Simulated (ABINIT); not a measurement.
# ScCo (Pm-3m) in ABINIT: Hubbard U by linear response with LDA+U

Aim: the Hubbard U by linear response of ScCo with LDA+U.

Program: ABINIT 10.8.3 (patched build). These are calculated values, not measurements. Logs are shortened: lines on timing, memory, paths and dates and some standing lists are left out, and cuts for length are marked. The log counts tension as positive stress, the text compression.

## Step 1: Starting point

Symmetry: Pm-3m, No. 221, cubic system. Conventional cell: a = 3.145 Å, b = 3.145 Å, c = 3.145 Å, α = 90.00°, β = 90.00°, γ = 90.00°. Co (site symmetry m-3m) is surrounded by 8 Sc at 2.72 Å. Sc (site symmetry m-3m) is surrounded by 8 Co at 2.72 Å.

## Step 2: Hubbard U by linear response, LDA+U, collinear spin, ferromagnetic start

The input, run.abi:

```
# Datasets
ndtset 3

# Pseudopotentials
pp_dirpath "./"
pseudos "Co.LDA_PW-JTH.xml, Sc.LDA_PW-JTH.xml"

# Structure
structure "poscar:POSCAR"
natom 2

# Plane-wave basis
ecut 22.0
pawecutdg 44.0

# k points
kptopt 2
ngkpt 5 5 5
nshiftk 1
shiftk 0.0 0.0 0.0

# Exchange and correlation
ixc 7

# Bands and occupations
nband 19
occopt 3
tsmear 0.136 eV

# Spin
nsppol 2
spinat
     0.0000000000     0.0000000000     2.0000000000
     0.0000000000     0.0000000000     0.0000000000
nsym 1

# DFT+U
usepawu 1
lpawu 2 -1
upawu 2.0 0.0 eV
jpawu 0.0 0.0 eV
dmatpuopt 2

# SCF cycle
nstep 120
diemix 0.2
tolvrs 1.0e-9

# Output
prteig 0
prtebands 0
prtden 0
prtwf 0

# Linear response
irdwfk 1
macro_uj 1
pawujat 1
pawujv1 -0.1 eV
pawujv2 0.05 eV
pawujv3 0.1 eV
```

The input, POSCAR:

```
ScCo
1.0
    3.1450000000      0.0000000000      0.0000000000
    0.0000000000      3.1450000000      0.0000000000
    0.0000000000      0.0000000000      3.1450000000
Co Sc
1 1
Direct
    0.0000000000      0.0000000000      0.0000000000  Co
    0.5000000000      0.5000000000      0.5000000000  Sc
```

The input, gs.abi:

```
# Pseudopotentials
pp_dirpath "./"
pseudos "Co.LDA_PW-JTH.xml, Sc.LDA_PW-JTH.xml"

# Structure
structure "poscar:POSCAR"
natom 2

# Plane-wave basis
ecut 22.0
pawecutdg 44.0

# k points
kptopt 2
ngkpt 5 5 5
nshiftk 1
shiftk 0.0 0.0 0.0

# Exchange and correlation
ixc 7

# Bands and occupations
nband 19
occopt 3
tsmear 0.136 eV

# Spin
nsppol 2
spinat
     0.0000000000     0.0000000000     2.0000000000
     0.0000000000     0.0000000000     0.0000000000
nsym 1

# DFT+U
usepawu 1
lpawu 2 -1
upawu 2.0 0.0 eV
jpawu 0.0 0.0 eV
dmatpuopt 2

# SCF cycle
nstep 120
diemix 0.2
tolvrs 1.0e-9

# Output
prteig 0
prtebands 0
prtden 0
```

Potentials or basis: JTH PAW LDA v2.0.

Started as:

```
abinit gs.abi > log 2>&1
ln -s gso_WFK runi_DS1_WFK
ln -s gso_WFK runi_DS2_WFK
ln -s gso_WFK runi_DS3_WFK
abinit run.abi > log 2>&1
lruj runo_DS1_LRUJ.nc runo_DS2_LRUJ.nc runo_DS3_LRUJ.nc > lruj.log 2>&1
```

run.abo:

```text
.Version 10.8.3 of ABINIT
 DATASET    1 : space group P1 (#  1); Bravais aP (primitive triclinic)
================================================================================
 Values of the parameters that define the memory need for DATASET  1.
     intxc =       0    ionmov =       0      iscf =      17    lmnmax =      18
     lnmax =       6     mgfft =      27  mpssoang =       3    mqgrid =    3001
     natom =       2  nloc_mem =       2    nspden =       2   nspinor =       1
    nsppol =       2      nsym =       1    n1xccc =       1    ntypat =       2
    occopt =       3   xclevel =       1
       mpw =        1048          nfft =       19683          nkpt =          63
 PAW method is used; the additional fine FFT grid is defined by:
   mgfftf=        36    nfftf =     46656
================================================================================
================================================================================
[... 15 lines left out ...]
 DATASET    3 : space group P1 (#  1); Bravais aP (primitive triclinic)
================================================================================
 Values of the parameters that define the memory need for DATASET  3.
     intxc =       0    ionmov =       0      iscf =      17    lmnmax =      18
     lnmax =       6     mgfft =      27  mpssoang =       3    mqgrid =    3001
     natom =       2  nloc_mem =       2    nspden =       2   nspinor =       1
    nsppol =       2      nsym =       1    n1xccc =       1    ntypat =       2
    occopt =       3   xclevel =       1
       mpw =        1048          nfft =       19683          nkpt =          63
 PAW method is used; the additional fine FFT grid is defined by:
   mgfftf=        36    nfftf =     46656
================================================================================
================================================================================

--------------------------------------------------------------------------------
------------- Echo of variables that govern the present computation ------------
--------------------------------------------------------------------------------
 -outvars: echo values of preprocessed input variables --------
            acell      1.0000000000E+00  1.0000000000E+00  1.0000000000E+00 Bohr
              amu      5.89332000E+01  4.49559100E+01
         atvshift1      -0.00367   -0.00367   -0.00367   -0.00367   -0.00367
                        -0.00367   -0.00367   -0.00367   -0.00367   -0.00367
                         0.00000    0.00000    0.00000    0.00000    0.00000
                         0.00000    0.00000    0.00000    0.00000    0.00000
         atvshift2       0.00184    0.00184    0.00184    0.00184    0.00184
                         0.00184    0.00184    0.00184    0.00184    0.00184
                         0.00000    0.00000    0.00000    0.00000    0.00000
                         0.00000    0.00000    0.00000    0.00000    0.00000
         atvshift3       0.00367    0.00367    0.00367    0.00367    0.00367
                         0.00367    0.00367    0.00367    0.00367    0.00367
                         0.00000    0.00000    0.00000    0.00000    0.00000
                         0.00000    0.00000    0.00000    0.00000    0.00000
           diemix      2.00000000E-01
             ecut      2.20000000E+01 Hartree
           irdwfk           1
                       outvar_i_n : Printing only first  50 k-points.
              ixc           7
           jdtset        1    2    3
                       outvar_i_n : Printing only first  50 k-points.
           kptopt           2
         kptrlatt        5    0    0      0    5    0      0    0    5
          kptrlen      2.97159433E+01
            lpawu           2      -1
         macro_uj        1
            natom           2
            nband          19
        natvshift        5
           ndtset           3
            ngfft          27      27      27
          ngfftdg          36      36      36
             nkpt          63
           nspden           2
           nsppol           2
            nstep         120
             nsym           1
           ntypat           2
                       prtocc : prtvol=0, do not print more k-points.
                       1.000000  1.000000  1.000000  1.000000  1.000000  1.000000
                       1.000000  1.000000  1.000000  1.000000  1.000000  1.000000
                       1.000000  1.000000  0.000000  0.000000  0.000000  0.000000
                       0.000000
                       1.000000  1.000000  1.000000  1.000000  1.000000  1.000000
                       1.000000  1.000000  1.000000  1.000000  1.000000  1.000000
                       1.000000  1.000000  0.000000  0.000000  0.000000  0.000000
                       0.000000
                       1.000000  1.000000  1.000000  1.000000  1.000000  1.000000
                       1.000000  1.000000  1.000000  1.000000  1.000000  1.000000
                       1.000000  1.000000  0.000000  0.000000  0.000000  0.000000
                       0.000000
                       1.000000  1.000000  1.000000  1.000000  1.000000  1.000000
                       1.000000  1.000000  1.000000  1.000000  1.000000  1.000000
                       1.000000  1.000000  0.000000  0.000000  0.000000  0.000000
                       0.000000
                       1.000000  1.000000  1.000000  1.000000  1.000000  1.000000
[... 168 lines left out ...]
                       1.000000  1.000000  1.000000  1.000000  1.000000  1.000000
                       1.000000  1.000000  0.000000  0.000000  0.000000  0.000000
                       0.000000
                       1.000000  1.000000  1.000000  1.000000  1.000000  1.000000
                       1.000000  1.000000  1.000000  1.000000  1.000000  1.000000
                       1.000000  1.000000  0.000000  0.000000  0.000000  0.000000
                       0.000000
                       1.000000  1.000000  1.000000  1.000000  1.000000  1.000000
                       1.000000  1.000000  1.000000  1.000000  1.000000  1.000000
                       1.000000  1.000000  0.000000  0.000000  0.000000  0.000000
                       0.000000
                       1.000000  1.000000  1.000000  1.000000  1.000000  1.000000
                       1.000000  1.000000  1.000000  1.000000  1.000000  1.000000
                       1.000000  1.000000  0.000000  0.000000  0.000000  0.000000
                       0.000000
                       prtocc : prtvol=0, do not print more k-points.
           occopt           3
        pawecutdg      4.40000000E+01 Hartree
           pawujv1    -3.6749322176E-03 Hartree
           pawujv2     1.8374661088E-03 Hartree
           pawujv3     3.6749322176E-03 Hartree
           prtden           0
        prtebands           0
           prteig           0
            prtwf           0
            rprim      5.9431886660E+00  0.0000000000E+00  0.0000000000E+00
                       0.0000000000E+00  5.9431886660E+00  0.0000000000E+00
                       0.0000000000E+00  0.0000000000E+00  5.9431886660E+00
          spgroup           1
           spinat      0.0000000000E+00  0.0000000000E+00  2.0000000000E+00
                       0.0000000000E+00  0.0000000000E+00  0.0000000000E+00
           tolvrs      1.00000000E-09
           tsmear      4.99790782E-03 Hartree
            typat      1  2
            upawu      7.34986444E-02  0.00000000E+00 Hartree
          usepawu           1
           useylm           1
                       outvars : Printing only first  50 k-points.
           xangst      0.0000000000E+00  0.0000000000E+00  0.0000000000E+00
                       1.5725000000E+00  1.5725000000E+00  1.5725000000E+00
            xcart      0.0000000000E+00  0.0000000000E+00  0.0000000000E+00
                       2.9715943330E+00  2.9715943330E+00  2.9715943330E+00
             xred      0.0000000000E+00  0.0000000000E+00  0.0000000000E+00
                       5.0000000000E-01  5.0000000000E-01  5.0000000000E-01
            znucl       27.00000   21.00000

================================================================================

 chkinp: Checking input parameters for consistency, jdtset=   1.

 chkinp: Checking input parameters for consistency, jdtset=   2.
[... 32 lines left out ...]
 getcut: wavevector=  0.0000  0.0000  0.0000  ngfft=  36  36  36
         ecut(hartree)=     44.000   => boxcut(ratio)=   2.02858

--- Pseudopotential description ------------------------------------------------
- pspini: atom type   1  psp file is ./Co.LDA_PW-JTH.xml
 Pseudopotential format is: paw10
 basis_size (lnmax)=  6 (lmn_size= 18), orbitals=   0   0   1   1   2   2
 Spheres core radius: rc_sph= 2.10903434
 Shapefunction is SIN type: shapef(r)=[sin(pi*r/rshp)/(pi*r/rshp)]**2
 Radius for shape functions =  1.60384542
 Compensation charge density is not taken into account in XC energy/potential

- pspini: atom type   2  psp file is ./Sc.LDA_PW-JTH.xml
 Pseudopotential format is: paw10
 basis_size (lnmax)=  6 (lmn_size= 18), orbitals=   0   0   1   1   2   2
 Spheres core radius: rc_sph= 2.41050872
 Shapefunction is BESSEL type: shapef(r,l)=aa(1,l)*jl(q(1,l)*r)+aa(2,l)*jl(q(2,l)*r)
 Radius for shape functions =  2.10063212
 Compensation charge density is not taken into account in XC energy/potential

   8.40005426E+02                                ecore*ucvol(ha*bohr**3)
--------------------------------------------------------------------------------

-inwffil : will read wavefunctions from disk file runi_DS1_WFK

 ******************************************
 DFT+U Method used: FLL
 ******************************************
[... 823 lines left out ...]
-Cartesian components of stress tensor (GPa)         [Pressure= -1.2592E+01 GPa]
- sigma(1 1)=  1.25921365E+01  sigma(3 2)= -7.90509553E-05
- sigma(2 2)=  1.25923048E+01  sigma(3 1)= -2.10225380E-05
- sigma(3 3)=  1.25922291E+01  sigma(2 1)=  6.24136417E-05

== END DATASET(S) ==============================================================
================================================================================

 -outvars: echo values of variables after computation  --------
            acell      1.0000000000E+00  1.0000000000E+00  1.0000000000E+00 Bohr
           etotal1    -1.9360617730E+02
           etotal2    -1.9356744106E+02
           etotal3    -1.9355455531E+02
            fcart1     5.7187189620E-08 -5.9134418464E-07  1.5506561383E-08
                      -5.7187189620E-08  5.9134418464E-07 -1.5506561383E-08
            fcart2     4.0487976316E-08  4.5884987325E-08 -7.3582056832E-09
                      -4.0487976316E-08 -4.5884987325E-08  7.3582056832E-09
            fcart3     1.0247513741E-07 -2.4445210394E-07  5.9185861724E-07
                      -1.0247513741E-07  2.4445210394E-07 -5.9185861724E-07
            rprim      5.9431886660E+00  0.0000000000E+00  0.0000000000E+00
                       0.0000000000E+00  5.9431886660E+00  0.0000000000E+00
                       0.0000000000E+00  0.0000000000E+00  5.9431886660E+00
           strten1     4.4109871224E-04  4.4109819480E-04  4.4109810236E-04
                      -6.3434041618E-10  1.9636072313E-10 -1.9184875060E-09
           strten2     4.3117059901E-04  4.3116976354E-04  4.3117000744E-04
                       1.8315989913E-09 -6.8870595301E-10  1.2563586266E-09
           strten3     4.2799801975E-04  4.2800374001E-04  4.2800116731E-04
                      -2.6868873578E-09 -7.1454154214E-10  2.1213965632E-09
           xangst      0.0000000000E+00  0.0000000000E+00  0.0000000000E+00
                       1.5725000000E+00  1.5725000000E+00  1.5725000000E+00
             xred      0.0000000000E+00  0.0000000000E+00  0.0000000000E+00
                       5.0000000000E-01  5.0000000000E-01  5.0000000000E-01
 Calculation completed.
```

Run time: 6.8 min. Hardware: 1 thread of AMD EPYC 9R45 (Zen 5), shared host; peak memory 0.14 GiB.

Results:

```
Free energy                    : -5267.5894 eV
Band gap on the k mesh         : 0.19 eV, indirect (least direct gap 1.04 eV)
Net moment                     : 0.12 μB per cell
Site moments                   : Co +0.51; Sc -0.19 μB
Hubbard U from linear response : 5.74 eV
```

Eigenvalues of the final occupation matrices:
| site | spin | trace | eigenvalues |
| --- | --- | --- | --- |
| atom 1 | 1 | 3.78 | 0.68 0.68 0.81 0.81 0.81 |
| atom 1 | 2 | 3.24 | 0.45 0.45 0.78 0.78 0.78 |

Caveat: the shifted atom has its images in every cell, so this scalar value isn't converged in cell size and belongs to these projectors alone; the cutoff is too short for stress, so the log's stress isn't used; an odd mesh through Γ misses points on the zone boundary, where band edges often lie; the U is typed as a test and isn't derived for this compound. The state reached can hang on the start; a lower one may exist.
